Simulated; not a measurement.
## ZrSeS, space group P3m1: a convergence test of the plane-wave cutoff

Run with an electronic-structure code through its Python package.

Script `run_ecut.py`:
```python
"""Convergence of ZrSeS with the plane-wave cutoff."""

import warnings

import dft as az
from pymatgen.core import Lattice, Structure
from pymatgen.io.ase import AseAtomsAdaptor


def main() -> None:
    warnings.simplefilter("ignore", az.DeckWarning)

    pmg_structure = Structure(
        Lattice([(3.75002, 0.0, 0.0), (-1.87501, 3.24762, 0.0), (0.0, 0.0, 6.23482)]),
        ["Zr", "Se", "S"],
        [
            (2 / 3, 1 / 3, 0.01251),
            (1 / 3, 2 / 3, 0.75338),
            (0.0, 0.0, 0.23411),
        ],
    )
    crystal = az.Crystal.from_ase(AseAtomsAdaptor.get_atoms(pmg_structure))

    setup = crystal.calculation().functional("lda").kpoints(6, 6, 3).occupations("fixed").stress()

    rows = []
    for value in [250, 325, 400, 475, 550, 625]:
        r = setup.basis(value).run(threads=1).report
        rows.append((value, r["free_energy_ev"] / len(r["lattice"]["sites"]), r["n_iterations"], sum(r["stress_gpa"][i][i] for i in range(3)) / 3, r["n_pw"]))

    print(" cutoff (eV)   F/atom (eV)    iterations       P (GPa)   plane waves")
    for row in rows:
        print(f"{str(row[0]):>12s}  {row[1]:12.5f}  {row[2]:12d}  {row[3]:12.3f}  {row[4]:12d}")

    # the last row is the reference
    for row in rows[:-1]:
        shift = 1000 * (row[1] - rows[-1][1])
        print(f"{row[0]}: {shift:+.2f} meV/atom" + ("  (within 1 meV)" if abs(shift) < 1 else ""))


if __name__ == "__main__":
    main()
```

```console
$ python run_ecut.py
 cutoff (eV)   F/atom (eV)    iterations       P (GPa)   plane waves
         250   -3444.62474             8        -4.088           701
         325   -3444.84204             7        -4.278          1039
         400   -3444.84904             7        -4.317          1353
         475   -3444.84980             7        -4.319          1763
         550   -3444.85004             7        -4.320          2237
         625   -3444.85012             7        -4.320          2719
250: +225.38 meV/atom
325: +8.09 meV/atom
400: +1.09 meV/atom
475: +0.33 meV/atom  (within 1 meV)
550: +0.09 meV/atom  (within 1 meV)
```

From 475 eV on it stays within 1 meV an atom of the value at 625 eV; the first row (250 eV) is off by 225.4 meV and the last but one by 0.09 meV. The energy falls steadily, as expected when plane waves are added. The pressure moves from -4.09 to -4.32 GPa (the program's stress holds a Pulay correction, so it settles early).

Notes:
- No spin polarisation was allowed.
- Pressure is positive in compression.
- The structure comes from a database of computed cells and needn't be a stable or known phase.
- Shifts are counted from the last row, which is itself no proven limit.
- The script silences the warnings on its input, which a real study should read.
- Hardware and time: 19 s on 1 thread of Arm Neoverse V1, with other jobs on the host, peak memory 0.48 GiB.

(Lines on the test bed's own set-up are left out of the output.)
